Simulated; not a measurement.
# TiO (P-6m2): notebook

Runs on TiO. Level: PBEsol+U. Tasks: projected density of states.

Program: an electronic-structure code. These are calculated values, not measurements. Logs are shortened: lines on timing, memory, paths and dates and some standing lists are left out, and cuts for length are marked.

## 1. The crystal as given

The structure is hexagonal, space group P-6m2 (No. 187). The conventional cell has a = 3.031 Å, b = 3.031 Å, c = 3.238 Å, α = 90.00°, β = 90.00°, γ = 120.00°. Around Ti (site symmetry -6m2) lie 6 O at 2.38 Å. O (site symmetry -6m2) is surrounded by 6 Ti at 2.38 Å.

## 2. Projected density of states, PBEsol+U

File input.yaml:

```yaml
crystal:
  lattice:
    - [3.031, 0.0, 0.0]
    - [-1.5155, 2.6249229989, 0.0]
    - [0.0, 0.0, 3.2377]
  atoms:
    - { symbol: Ti, position: [0.6666666667, 0.3333333333, 0.0] }
    - { symbol: O, position: [0.0, 0.0, 0.5] }
hamiltonian:
  xc: pbesol
  pseudopotentials: { kind: paw }
  hubbard: { sites: [{ species: Ti, l: d, u_eff: 3.0 }] }
kpoints:
  mp_grid: { grid: [10, 10, 8] }
scf:
  occupations: { method: fermi_dirac, width: 0.05 }
  n_extra_bands: 6
output:
  forces: true
  stress: true
  eigenvalues: true
  dos: { projected: true, de: 0.05, nscf_kmesh: { grid: [15, 15, 12] } }
```

Potentials or basis: built-in PAW.

On the command line:

```sh
$ dft run input.yaml --threads 2 --pin off --max-ram 5632MiB --backend cpu --events-out ev --progress --plain --runs-dir out
```

The program printed:

```text
Warning: RAYON_NUM_THREADS=2 ignored (pool sized by the plan → 2); use --threads N
Ti: projections on atomic orbitals take those of the free atom [Ne] 3s2 3p6 3d2 4s2, of charge +0.00 (hamiltonian.pseudopotentials.projection_atoms); the dataset's partial waves leave at most 4.1e-7 of an orbital's norm unspanned inside its sphere
O: projections on atomic orbitals take those of the free atom [He] 2s2 2p4, of charge +0.00 (hamiltonian.pseudopotentials.projection_atoms); the dataset's partial waves leave at most 1.9e-8 of an orbital's norm unspanned inside its sphere
scf.n_extra_bands = 6 over 9 filled bands (N_el = 18.0): the run solves 15 bands
Engine: dft, x86_64-unknown-linux-gnu
Pseudopotentials: kind: paw
Pseudopotential: Ti, paw, valence charge 12, recommended cutoff 420 eV (normal), Ti.paw
Pseudopotential: O, paw, valence charge 6, recommended cutoff 420 eV (normal), O.paw
Functional definition: PBEsol
  exchange = pbesol_x
  correlation = pbesol_c
Crystal: 2 atoms, lattice volume = 25.760 Å³
Basis set: ecut = 420 eV, 503 PW (Γ), exchange–correlation on 48×48×48 points (8 copies of the dense FFT grid, shifted against one another)
Bands: 15, of which v1, the nominal top of the filled ones, is band 9 counted from 1 (8 counted from 0)
Symmetry: 12 space group operations
Space group: P-6m2 (ITA 187), of the structure as read, at distance tolerance 3.0e-5 Å
k-points: 70 of 800 (time reversal used)
Non-local potential: Ti, projectors of the file, l = 0: 3, l = 1: 2, l = 2: 3, l = 3: 1
Non-local potential: O, projectors of the file, l = 0: 2, l = 1: 2, l = 2: 1
PAW form: soft (Blöchl's): semilocal exchange-correlation on the pseudo side does not see the compensation charge
PAW frozen core: Ti, regenerated for the run's functional, and the local potential with it (the file was generated under x = pbe(κ = 0.804, μ = 0.2195149727645171), c = pbe(β = 0.06672455060314922))
PAW frozen core: O, regenerated for the run's functional, and the local potential with it (the file was generated under x = pbe(κ = 0.804, μ = 0.2195149727645171), c = pbe(β = 0.06672455060314922))
PAW one-centre angular grid: Ti, 590 points (default); XC on 64 Gauss nodes
PAW one-centre angular grid: O, 110 points (default); XC on 64 Gauss nodes
Initial density: superposition of atomic densities (chi_scale 0.1, normalization cell, long waves kept (reshape's long-wave potential 0.00 eV rms))
Initial wavefunctions: pseudopotential atomic-orbital guess
Functional: x = pbesol(κ = 0.804, μ = 0.12345679012345678), c = pbesol(β = 0.046)
SCF iter   1: F=—  HF=-3033.896675 eV  |F-HF|=—  |Δ(HF+E_count)|=         —  Δρ=1.31e-1  dr2=4.44e0  ethr=3.10e-3  ⟨swp⟩=4.7  Hψ=4562  notcnv=0
preconditioner: auto → none  [metal: Δε(μ)=0.062 eV  Ē_g=9.501 eV  σ=0.050 eV  W_gap=0.30  n_scr=8 (ndim 8)  ℏωp=23.1 eV  f_vac=0.000  D(μ)=0.25/eV (n_scr^D=0)  sad-step TF]
SCF iter   2: F=—  HF=-3033.473200 eV  |F-HF|=—  |Δ(HF+E_count)|=   4.23e-1  Δρ=5.43e-2  dr2=6.27e-1  ethr=3.10e-3  ⟨swp⟩=2.1  Hψ=2364  notcnv=0  defer=21
SCF iter   3: F=—  HF=-3033.401699 eV  |F-HF|=—  |Δ(HF+E_count)|=   7.15e-2  Δρ=1.64e-2  dr2=3.67e-2  ethr=3.10e-3  ⟨swp⟩=2.1  Hψ=2010  notcnv=0  defer=37
SCF iter   4: F=—  HF=-3033.454409 eV  |F-HF|=—  |Δ(HF+E_count)|=   5.27e-2  Δρ=6.46e-3  dr2=6.50e-3  ethr=2.04e-4  ⟨swp⟩=2.2  Hψ=1722  notcnv=0  defer=37
SCF iter   5: F=—  HF=-3033.458079 eV  |F-HF|=—  |Δ(HF+E_count)|=   3.67e-3  Δρ=2.32e-3  dr2=1.24e-3  ethr=3.61e-5  ⟨swp⟩=2.0  Hψ=1664  notcnv=0  defer=37
SCF iter   6: F=—  HF=-3033.458168 eV  |F-HF|=—  |Δ(HF+E_count)|=   8.88e-5  Δρ=1.00e-3  dr2=2.95e-4  ethr=6.89e-6  ⟨swp⟩=2.3  Hψ=1383  notcnv=0  defer=37
SCF iter   7: F=—  HF=-3033.458117 eV  |F-HF|=—  |Δ(HF+E_count)|=   5.10e-5  Δρ=1.94e-4  dr2=1.15e-5  ethr=1.64e-6  ⟨swp⟩=2.6  Hψ=1315  notcnv=0  defer=37
SCF iter   8: F=—  HF=-3033.458120 eV  |F-HF|=—  |Δ(HF+E_count)|=   3.24e-6  Δρ=9.44e-5  dr2=2.99e-6  ethr=6.42e-8  ⟨swp⟩=2.0  Hψ=1573  notcnv=0  defer=37
SCF iter   9: F=—  HF=-3033.458120 eV  |F-HF|=—  |Δ(HF+E_count)|=   5.45e-7  Δρ=2.78e-5  dr2=2.65e-7  ethr=1.66e-8  ⟨swp⟩=1.2  Hψ=1047  notcnv=0  defer=37
SCF iter  10: F=-3033.458120 eV  HF=-3033.458120 eV  |F-HF|=8.50e-10  |Δ(HF+E_count)|=   5.08e-8  Δρ=1.68e-6  dr2=1.01e-9  ethr=5.56e-10  ⟨swp⟩=6.7  Hψ=3835  notcnv=0
SCF 1 converged in 10 iterations: F = -3033.458120 eV  dr2 = 1.01e-9
NSCF: frozen V_eff on 189 k-points
SCF converged after 10 iterations
Free energy (F): -3033.458120 eV
Harris-Foulkes:  -3033.458120 eV  (|F-HF|=8.50e-10)
Internal energy: -3033.457174 eV  (E = F + TS)
E sigma→0 (E₀):  -3033.457647 eV
Entropy (-TS):   -0.000945 eV (-0.473 meV/atom)
Fermi energy:    11.924023 eV
--- Per-component energies (eV) ---
  E_band       = -179.965305
  E_kinetic    = 437.834952
  E_local      = -1104.281125  (includes V_loc(G=0)·N_el)
  E_nonlocal   = 56.725004
  E_hartree    = 421.871459
  E_xc         = -167.335972
  E_vxc        = -212.076366  (∫ρ·V_xc dr)
  E_hubbard    = 2.659112  (on-site DFT+U / exact-exchange correction)
  E_vhub       = 1.438379  (the Hubbard potential's part of the band-sum identity)
  E_paw        = -1172.937410  (= ΣΔE_a)
  E_vpaw       = -203.350994  (= ΣTr[D̂ρ^β])
  E_aug_tail   = 0.002443  (compensation charges beyond the density's cutoff)
  E_ewald      = -1508.170309
  E_core_change = 0.174672  (= ΣΔE_core)
  E_smearing   = -0.000945  (= −TS)
  E_closure    = -0.000000  (closes the sum)
  Σ components = -3033.458120   (vs F -3033.458120, Δ=0.00e0)
--- Forces (eV/Å), atoms counted from 1 ---
  atom   1  Ti     0.00000000     0.00000000     0.00000000
  atom   2  O      0.00000000    -0.00000000     0.00000000
  max |Σ_I F_I| component: 6.71e-17 eV/Å
--- Stress (GPa, compression-positive) ---
      -30.398549       0.000000       0.000000
        0.000000     -30.398549       0.000000
        0.000000       0.000000     -51.790960
  P = ⅓ Tr σ = -37.5294 GPa (-375.294 kbar)
--- Band table (eV; the first three rows and the last of 70) ---
  k-point 0: bands = ["-46.3959", "-22.7392", "-22.4661", "-22.4661", "-7.6272", "7.4692", "8.1559", "8.1559", "9.3979", "12.2822", "12.9425", "12.9425", "14.0583", "14.0583", "23.9402"]
  k-point 1: bands = ["-46.3941", "-22.7624", "-22.4646", "-22.4646", "-7.5540", "6.7131", "8.1979", "8.1979", "10.0485", "12.6849", "12.7537", "12.7537", "14.1256", "14.1256", "23.1725"]
  k-point 2: bands = ["-46.3893", "-22.8181", "-22.4609", "-22.4609", "-7.3726", "5.5854", "8.3014", "8.3014", "10.9486", "12.4037", "12.4037", "13.7794", "14.1724", "14.1724", "21.2917"]
  k-point 69: bands = ["-46.3312", "-22.8063", "-22.7153", "-22.6501", "-6.6761", "5.9859", "6.0616", "7.0554", "11.5835", "13.4330", "13.6029", "14.0943", "14.8086", "18.3260", "20.6464"]
Occupation matrices written to <dir>
```

Run time: 3.7 s. Hardware: 2 threads of AMD EPYC 7R43 (Zen 3), shared host; peak memory 0.38 GiB.

What came out:

```yaml
Free_energy: -3033.4581 eV
Pressure: -37.5 GPa
Band_gap_on_the_k_mesh: 0.16 eV, direct
```

States per cell in windows of 1 eV (zero at the valence-band top; states under -8 eV left out):
```
from (eV)  total  Ti 3d  O 2p  Ti 4s  O 2s  Ti 3s
     -8.0   0.04   0.00  0.02   0.01  0.00   0.00
     -7.0   1.26   0.16  0.91   0.15  0.01   0.01
     -6.0   1.84   0.24  1.46   0.08  0.01   0.01
     -5.0   1.99   0.24  1.69   0.02  0.00   0.00
     -4.0   0.88   0.09  0.78   0.00  0.00   0.00
     -3.0   0.02   0.02  0.00   0.00  0.00   0.00
     -2.0   0.61   0.53  0.03   0.03  0.01   0.00
     -1.0   1.37   1.20  0.07   0.06  0.00   0.00
      0.0   1.44   1.28  0.10   0.02  0.02   0.00
      1.0   3.83   3.42  0.19   0.09  0.10   0.00
      2.0   2.91   2.44  0.36   0.06  0.02   0.00
      3.0   0.31   0.08  0.06   0.13  0.02   0.00
      4.0   0.46   0.05  0.07   0.21  0.01   0.00
      5.0   0.77   0.07  0.08   0.34  0.00   0.01
      6.0   0.30   0.02  0.01   0.06  0.00   0.00
      7.0   0.10   0.00  0.00   0.00  0.00   0.00
```

Eigenvalues of the final occupation matrices:
```csv
site,spin,trace,eigenvalues
site 1,1,1.29,0.11 0.11 0.33 0.33 0.40
```

Caveat: the pressure on the cell as given is tens of GPa; the pressure holds a Pulay correction of +0.5 GPa for the finite cutoff; the PAW data sets come from PBE, with cores solved anew for the run's functional, which leaves a small shift of forces and pressure. A k mesh can miss the band edges.

## 3. Projected density of states, PBEsol+U

input.yaml: that of step 2 with these lines changed.

```diff
@@ -11,3 +11,3 @@
   pseudopotentials: { kind: paw }
-  hubbard: { sites: [{ species: Ti, l: d, u_eff: 3.0 }] }
+  hubbard: { sites: [{ species: Ti, l: d, u_eff: 4.0 }] }
 kpoints:
```

Potentials or basis: built-in PAW.

On the command line:

```sh
$ dft run input.yaml --threads 2 --pin off --max-ram 5632MiB --backend cpu --events-out ev --progress --plain --runs-dir out
```

Wall time 3.7 s (2 threads of AMD EPYC 7R43 (Zen 3), shared host); peak memory 0.37 GiB.

Results (log left out):

```yaml
Free_energy: -3032.5794 eV
Pressure: -36.3 GPa
Band_gap_on_the_k_mesh: 0.25 eV, indirect (least direct gap 0.29 eV)
```

Stress tensor (GPa, compression positive):
```
-28.69   0.00   0.00
  0.00 -28.69   0.00
  0.00   0.00 -51.48
```

Levels at points of the mesh, in eV from the valence-band top:
```tsv
k point	band 7	band 8	band 9	band 10	band 11	band 12
(0.00, 0.00, 0.00)	-3.64	-3.64	-2.54	0.39	1.15	1.15
(0.00, 0.00, -0.50)	-3.32	-3.32	-0.04	0.25	0.25	2.53
(0.00, -0.50, 0.00)	-4.66	-3.70	-1.55	1.43	2.19	2.28
(0.00, -0.50, -0.50)	-5.80	-4.18	-0.73	1.71	1.84	2.25
```

States per cell in windows of 1 eV (zero at the valence-band top; states under -8 eV left out):
| from (eV) | total | Ti 3d | O 2p | Ti 4s | O 2s | Ti 3s |
| --- | --- | --- | --- | --- | --- | --- |
| -8.0 | 0.03 | 0.00 | 0.02 | 0.01 | 0.00 | 0.00 |
| -7.0 | 1.02 | 0.13 | 0.73 | 0.14 | 0.01 | 0.01 |
| -6.0 | 1.90 | 0.24 | 1.50 | 0.10 | 0.01 | 0.01 |
| -5.0 | 1.94 | 0.24 | 1.65 | 0.02 | 0.00 | 0.00 |
| -4.0 | 1.11 | 0.11 | 0.98 | 0.00 | 0.00 | 0.00 |
| -3.0 | 0.03 | 0.02 | 0.00 | 0.00 | 0.00 | 0.00 |
| -2.0 | 0.55 | 0.48 | 0.03 | 0.03 | 0.00 | 0.00 |
| -1.0 | 1.42 | 1.24 | 0.08 | 0.06 | 0.00 | 0.00 |
| 0.0 | 1.32 | 1.17 | 0.10 | 0.02 | 0.02 | 0.00 |
| 1.0 | 2.99 | 2.68 | 0.15 | 0.06 | 0.07 | 0.00 |
| 2.0 | 3.36 | 2.89 | 0.28 | 0.09 | 0.05 | 0.00 |
| 3.0 | 0.82 | 0.50 | 0.14 | 0.12 | 0.02 | 0.00 |
| 4.0 | 0.47 | 0.06 | 0.07 | 0.21 | 0.01 | 0.00 |
| 5.0 | 0.79 | 0.08 | 0.09 | 0.34 | 0.00 | 0.01 |
| 6.0 | 0.29 | 0.02 | 0.01 | 0.06 | 0.00 | 0.00 |
| 7.0 | 0.09 | 0.00 | 0.00 | 0.00 | 0.00 | 0.00 |

Eigenvalues of the final occupation matrices:
```csv
site,spin,trace,eigenvalues
site 1,1,1.28,0.11 0.11 0.32 0.32 0.43
```

Caveat: the pressure on the cell as given is tens of GPa; the pressure holds a Pulay correction of +0.5 GPa for the finite cutoff; the PAW data sets come from PBE, with cores solved anew for the run's functional, which leaves a small shift of forces and pressure.

## 4. Projected density of states, PBEsol+U

input.yaml: that of step 3 with these lines changed.

```diff
@@ -11,3 +11,3 @@
   pseudopotentials: { kind: paw }
-  hubbard: { sites: [{ species: Ti, l: d, u_eff: 4.0 }] }
+  hubbard: { sites: [{ species: Ti, l: d, u_eff: 5.0 }] }
 kpoints:
@@ -22 +22,5 @@
   dos: { projected: true, de: 0.05, nscf_kmesh: { grid: [15, 15, 12] } }
+  write_density: true
+  write_potential: true
+  elf: true
+  volumetric_format: npy
```

On the command line:

```sh
$ dft run input.yaml --threads 2 --pin off --max-ram 5632MiB --backend cpu --events-out ev --progress --plain --runs-dir out
```

Run time: 3.9 s. Hardware: 2 threads of AMD EPYC 7R43 (Zen 3), shared host; peak memory 0.39 GiB.

It converged, with:

```
Free energy            : -3031.7242 eV
Pressure               : -34.0 GPa
Band gap on the k mesh : 0.24 eV, indirect (least direct gap 0.47 eV)
```

Stress tensor (GPa, compression positive):
```
-24.63   0.00   0.00
  0.00 -24.63   0.00
  0.00   0.00 -52.69
```

Levels at points of the mesh, in eV from the valence-band top:
| k point | band 7 | band 8 | band 9 | band 10 | band 11 | band 12 |
| --- | --- | --- | --- | --- | --- | --- |
| (0.00, 0.00, 0.00) | -3.60 | -3.60 | -2.91 | 0.24 | 1.24 | 1.24 |
| (0.00, 0.00, -0.50) | -3.28 | -3.28 | -0.37 | 0.36 | 0.36 | 2.85 |
| (0.00, -0.50, 0.00) | -4.61 | -3.69 | -1.66 | 1.29 | 2.38 | 2.53 |
| (0.00, -0.50, -0.50) | -5.77 | -4.10 | -0.76 | 1.40 | 2.12 | 2.35 |

States per cell in windows of 1 eV (zero at the valence-band top; states under -8 eV left out):
| from (eV) | total | Ti 3d | O 2p | Ti 4s | O 2s | Ti 3s |
| --- | --- | --- | --- | --- | --- | --- |
| -8.0 | 0.05 | 0.01 | 0.03 | 0.01 | 0.00 | 0.00 |
| -7.0 | 0.98 | 0.12 | 0.70 | 0.14 | 0.01 | 0.01 |
| -6.0 | 1.89 | 0.24 | 1.49 | 0.10 | 0.02 | 0.01 |
| -5.0 | 1.87 | 0.22 | 1.59 | 0.02 | 0.01 | 0.00 |
| -4.0 | 1.21 | 0.12 | 1.08 | 0.00 | 0.00 | 0.00 |
| -3.0 | 0.07 | 0.06 | 0.00 | 0.01 | 0.00 | 0.00 |
| -2.0 | 0.68 | 0.59 | 0.04 | 0.03 | 0.00 | 0.00 |
| -1.0 | 1.24 | 1.07 | 0.07 | 0.05 | 0.00 | 0.00 |
| 0.0 | 1.52 | 1.34 | 0.12 | 0.03 | 0.02 | 0.00 |
| 1.0 | 2.16 | 1.92 | 0.11 | 0.05 | 0.04 | 0.00 |
| 2.0 | 3.01 | 2.60 | 0.16 | 0.12 | 0.08 | 0.00 |
| 3.0 | 1.81 | 1.39 | 0.25 | 0.11 | 0.01 | 0.00 |
| 4.0 | 0.51 | 0.08 | 0.08 | 0.21 | 0.01 | 0.00 |
| 5.0 | 0.80 | 0.08 | 0.09 | 0.33 | 0.00 | 0.01 |
| 6.0 | 0.24 | 0.02 | 0.01 | 0.03 | 0.00 | 0.00 |
| 7.0 | 0.08 | 0.00 | 0.00 | 0.00 | 0.00 | 0.00 |

Eigenvalues of the final occupation matrices:
```
  site  spin  trace               eigenvalues
site 1     1   1.27  0.10 0.10 0.28 0.28 0.51
```

Caveat: the pressure on the cell as given is tens of GPa; the pressure holds a Pulay correction of +0.5 GPa for the finite cutoff; the PAW data sets come from PBE, with cores solved anew for the run's functional, which leaves a small shift of forces and pressure. A k mesh can miss the band edges.

## 5. Projected density of states, PBEsol+U

input.yaml: that of step 4 with these lines changed.

```diff
@@ -11,3 +11,3 @@
   pseudopotentials: { kind: paw }
-  hubbard: { sites: [{ species: Ti, l: d, u_eff: 5.0 }] }
+  hubbard: { sites: [{ species: Ti, l: d, u_eff: 6.0 }] }
 kpoints:
@@ -22,5 +22 @@
   dos: { projected: true, de: 0.05, nscf_kmesh: { grid: [15, 15, 12] } }
-  write_density: true
-  write_potential: true
-  elf: true
-  volumetric_format: npy
```

On the command line:

```sh
$ dft run input.yaml --threads 2 --pin off --max-ram 5632MiB --backend cpu --events-out ev --progress --plain --runs-dir out
```

Wall time 9.1 s (2 threads of AMD EPYC 7R43 (Zen 3), shared host); peak memory 0.41 GiB.

It converged, with:

```yaml
Free_energy: -3031.0279 eV
Pressure: -22.2 GPa
Band_gap_on_the_k_mesh: 0.20 eV, indirect (least direct gap 0.75 eV)
```

Stress tensor (GPa, compression positive):
```
 -5.74   0.00   0.00
  0.00  -5.74   0.00
  0.00   0.00 -55.22
```

Levels at points of the mesh, in eV from the valence-band top:
| k point | band 6 | band 7 | band 8 | band 9 | band 10 | band 11 | band 12 | band 13 |
| --- | --- | --- | --- | --- | --- | --- | --- | --- |
| (0.00, 0.00, 0.00) | -4.09 | -4.03 | -3.15 | -3.15 | 0.20 | 2.02 | 2.02 | 3.85 |
| (0.00, 0.00, -0.50) | -7.72 | -2.88 | -2.88 | -1.15 | 1.22 | 1.22 | 3.79 | 3.79 |
| (0.00, -0.50, 0.00) | -6.54 | -4.26 | -3.34 | -1.96 | 1.50 | 3.26 | 3.49 | 3.76 |
| (0.00, -0.50, -0.50) | -5.73 | -5.38 | -3.66 | -0.80 | 1.01 | 2.98 | 3.24 | 4.45 |

States per cell in windows of 1 eV (zero at the valence-band top; states under -8 eV left out):
```tsv
from (eV)	total	Ti 3d	O 2p	Ti 4s	O 2s	Ti 3s
-8.0	0.08	0.01	0.04	0.02	0.00	0.00
-7.0	0.58	0.09	0.38	0.09	0.01	0.01
-6.0	1.89	0.25	1.44	0.14	0.02	0.01
-5.0	1.71	0.23	1.41	0.03	0.01	0.00
-4.0	1.76	0.23	1.50	0.01	0.00	0.00
-3.0	0.33	0.21	0.09	0.02	0.00	0.00
-2.0	1.05	0.86	0.14	0.04	0.00	0.00
-1.0	0.59	0.52	0.05	0.02	0.00	0.00
0.0	0.63	0.54	0.03	0.04	0.01	0.00
1.0	1.75	1.48	0.15	0.06	0.03	0.00
2.0	1.98	1.65	0.10	0.13	0.06	0.00
3.0	3.01	2.59	0.17	0.12	0.06	0.00
4.0	1.56	1.05	0.21	0.17	0.01	0.00
5.0	0.89	0.15	0.11	0.33	0.00	0.01
6.0	0.21	0.02	0.01	0.03	0.00	0.00
7.0	0.06	0.00	0.00	0.00	0.00	0.00
```

Eigenvalues of the final occupation matrices:
```tsv
site	spin	trace	eigenvalues
site 1	1	1.24	0.09 0.09 0.14 0.14 0.80
```

Caveat: the pressure holds a Pulay correction of +0.5 GPa for the finite cutoff; the PAW data sets come from PBE, with cores solved anew for the run's functional, which leaves a small shift of forces and pressure. A k mesh can miss the band edges.

[end of part 1 of 2]
